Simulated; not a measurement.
# LuTe: the cost of one run

Method: DFT LDA, with the methods named in each step.

**1. The system as given**

It takes space group P-6m2 (No. 187, hexagonal). The conventional cell has a = 4.005 Å, b = 4.005 Å, c = 3.968 Å, α = 90.00°, β = 90.00°, γ = 120.00°. Lu (site symmetry -6m2) has 6 Te at 3.05 Å as nearest neighbours. Around Te (site symmetry -6m2) lie 6 Lu at 3.05 Å.

As a file:

```cif
data_structure
_symmetry_space_group_name_H-M 'P 1'
_symmetry_Int_Tables_number 1
_cell_length_a 4.0052
_cell_length_b 4.0052
_cell_length_c 3.9683
_cell_angle_alpha 90.000
_cell_angle_beta 90.000
_cell_angle_gamma 120.000
_cell_volume 55.13
loop_
_atom_site_label
_atom_site_type_symbol
_atom_site_fract_x
_atom_site_fract_y
_atom_site_fract_z
_atom_site_occupancy
Lu1 Lu 0.00000 0.00000 0.50000 1
Te1 Te 0.66667 0.33333 0.00000 1
```

Atoms are numbered in the order of the input: Lu1, Te2.

**2. Free moments, LAPW**

input.yaml reads:

```yaml
crystal:
  lattice:
    - [4.005174693, 0.0, 0.0]
    - [-2.0025873465, 3.4685830307, 0.0]
    - [0.0, 0.0, 3.96829586]
  atoms:
    - { symbol: Lu, position: [0.0, 0.0, 0.5], spin: 1.0 }
    - { symbol: Te, position: [0.6666666667, 0.3333333333, 0.0] }
magnetization:
  spin_polarized: true
kpoints:
  mp_grid: { grid: [10, 10, 8] }
scf:
  occupations: { method: fermi_dirac, width: 0.08 }
  lower_state_search: "off"
hamiltonian:
  xc: lda
  pseudopotentials: { kind: all_electron, lapw: { basis_error: 0.001 } }
output:
  forces: true
  stress: true
  eigenvalues: false
  populations: true
  dos: { projected: true, de: 0.1, e_range: [-8, 5] }
```

Run with:

```sh
> dft run input.yaml --threads 1 --pin off --max-ram 3072MiB --backend cpu --events-out ev --progress --plain --runs-dir out
```

What time and memory should one allow on 1 thread of Arm Neoverse V2, shared host?

About 2.6 min, with a peak of 0.57 GiB.
